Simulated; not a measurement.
Crystal: NbC (Niobocarbide).

```
Nb C
1.0
     0.00000    2.23455    2.23455
     2.23455    0.00000    2.23455
     2.23455    2.23455    0.00000
Nb C
1 1
Direct
  0.00000 0.00000 0.00000
  0.50000 0.50000 0.50000
```

Base run:

```yaml
Program: an electronic-structure code
Functional: LDA
Potentials_or_basis: all-electron LAPW, scalar-relativistic
Cutoff: 288 eV (chosen from the basis error)
Basis_error_allowed: 0.001 eV/atom
k_mesh: 10 × 10 × 10
Occupations: fermi-dirac, width 0.05 eV
Spin: no spin polarisation
```

Its results: pressure -9.0 GPa.

Problem. After a change of settings the same cell gave: pressure 6.9 GPa. Which change was it?
A. functional from LDA to PBEsol
B. functional from LDA to PBE
C. functional from LDA to revPBE
D. functional from LDA to RPBE

Solution. D.

RPBE binds less tightly than LDA, so the same cell stands under more pressure.

Run times: 6 timed runs behind this (inputs of 2 atoms) took 8.5 to 14 s of wall time each (median 12 s), on one thread of Arm Neoverse V1. The hosts were shared, and the program was a development build.
